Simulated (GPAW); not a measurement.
Here is a GPAW 26.7.0 calculation.

run.py

```python
from ase.dft.bandgap import bandgap
from ase.io import read, write
from ase.units import Bohr, GPa
from gpaw import GPAW, PW
from gpaw.elf import elf_from_dft_calculation

atoms = read('ZrS.xyz')

calc = GPAW(mode=PW(600),
            xc='MGGA_X_REVTPSS+MGGA_C_REVTPSS',
            kpts={'size': (5, 5, 5), 'gamma': True},
            occupations={'name': 'fermi-dirac', 'width': 0.05},
            setups={'S': 'v3', 'Zr': ':d,3.5'},
            nbands=-20,
            convergence={'density': 1e-05, 'energy': 1e-05},
            maxiter=60,
            txt='gpaw.txt')
atoms.calc = calc
energy = atoms.get_potential_energy()
forces = atoms.get_forces()
stress = atoms.get_stress()
calc.write('gs.gpw')
write('result.traj', atoms)
print(f'Energy: {energy:.6f} eV')
print('Forces (eV/A):')
print(forces.round(4))
print('Stress (GPa):', (stress / GPa).round(3))
print('Fermi level:', round(calc.get_fermi_level(), 4), 'eV')
print(f'Gap: {bandgap(calc)[0]:.4f} eV, direct: {bandgap(calc, direct=True)[0]:.4f} eV')

# fields on the real-space grid
write('density.cube', atoms, data=calc.get_pseudo_density() * Bohr**3)
write('potential.cube', atoms, data=calc.get_electrostatic_potential())
write('elf.cube', atoms, data=elf_from_dft_calculation(calc).data)
```

File ZrS.xyz:

```xyz
2
Lattice="0.0000000000 2.6250000000 2.6250000000 2.6250000000 0.0000000000 2.6250000000 2.6250000000 2.6250000000 0.0000000000" Properties=species:S:1:pos:R:3 pbc="T T T"
Zr     0.0000656250     -0.0235725000      0.0542613750
S      2.5905731250      2.6157836250      2.6113342500
```

Potentials or basis: GPAW PAW data sets (gpaw-data 1.2.1), newer versions, pw.

Command:

```console
$ OMP_NUM_THREADS=1 python run.py
```

(1) Estimate the largest force.

(2) What does it give for the band gap on the k mesh?

Results:

(1) 0.580 eV/Å.

(2) none (metal or under the smearing width).

Caveat: the k mesh is coarse (spacing up to 0.41 Å⁻¹), so the values aren't converged; the PAW data sets were made with another functional, which shifts forces and pressure a little; U without spin polarisation on a metal has little footing.

Run time: the GPAW run behind this (2 atoms in its input) took 4.4 min (wall time) on one thread of Arm Neoverse V1. The host was shared with other jobs, which can slow a run.
